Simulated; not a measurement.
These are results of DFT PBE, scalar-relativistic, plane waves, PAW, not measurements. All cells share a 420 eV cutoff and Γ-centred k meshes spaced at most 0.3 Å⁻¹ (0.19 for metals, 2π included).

All energies are static (0 K, no zero-point motion). Only the structures computed here compete, so a lower one can exist. For metals, differences of a few meV/atom aren't resolved. No dispersion correction is applied, so the spacing between layers, chains or molecules is poorly fixed, and with it the volume and density (ScCl R-3m). No run is spin-polarised.

Problem. Order these relaxed structures of ScCl by energy, lowest first, with the energy over the lowest of them.
A.

```cif
data_structure
_symmetry_space_group_name_H-M 'Fm-3m'
_symmetry_Int_Tables_number 225
_cell_length_a 5.2662
_cell_length_b 5.2662
_cell_length_c 5.2662
_cell_angle_alpha 90.000
_cell_angle_beta 90.000
_cell_angle_gamma 90.000
_cell_volume 146.04
loop_
_atom_site_label
_atom_site_type_symbol
_atom_site_symmetry_multiplicity
_atom_site_Wyckoff_symbol
_atom_site_fract_x
_atom_site_fract_y
_atom_site_fract_z
_atom_site_occupancy
Sc1 Sc 4 a 0.00000 0.00000 0.00000 1
Cl1 Cl 4 b 0.50000 0.00000 0.00000 1
```

B.

```cif
data_structure
_symmetry_space_group_name_H-M 'Cmme'
_symmetry_Int_Tables_number 67
_cell_length_a 6.2416
_cell_length_b 6.2858
_cell_length_c 5.4292
_cell_angle_alpha 90.000
_cell_angle_beta 90.000
_cell_angle_gamma 90.000
_cell_volume 213.01
loop_
_atom_site_label
_atom_site_type_symbol
_atom_site_symmetry_multiplicity
_atom_site_Wyckoff_symbol
_atom_site_fract_x
_atom_site_fract_y
_atom_site_fract_z
_atom_site_occupancy
Sc1 Sc 4 g 0.50000 0.25000 0.64949 1
Cl1 Cl 4 e 0.25000 0.75000 0.00000 1
```

C.

```cif
data_structure
_symmetry_space_group_name_H-M 'R-3m:H'
_symmetry_Int_Tables_number 166
_cell_length_a 3.5227
_cell_length_b 3.5227
_cell_length_c 29.0717
_cell_angle_alpha 90.000
_cell_angle_beta 90.000
_cell_angle_gamma 120.000
_cell_volume 312.43
loop_
_atom_site_label
_atom_site_type_symbol
_atom_site_symmetry_multiplicity
_atom_site_Wyckoff_symbol
_atom_site_fract_x
_atom_site_fract_y
_atom_site_fract_z
_atom_site_occupancy
Sc1 Sc 6 c 0.00000 0.00000 0.21047 1
Cl1 Cl 6 c 0.33333 0.66667 0.06782 1
```

Solution. C (0 meV/atom), A (517 meV/atom), B (639 meV/atom).

Wall time of the runs, where recorded: PBE relaxation (2 atoms), 20 s on one thread; PBE cell relaxation (4 runs, 2 to 4 atoms), 22 s to 3.2 min each on 1 to 4 threads. They ran on Arm Neoverse V1 (where recorded). Launch command of the longest: `dft run input.yaml --threads 1 --pin off --max-ram 2560MiB --backend cpu --events-out ev --progress --plain --runs-dir out`. The times give a sense of scale, and aren't a controlled comparison. Some hosts were shared, so the times are rough. The program was a development build.
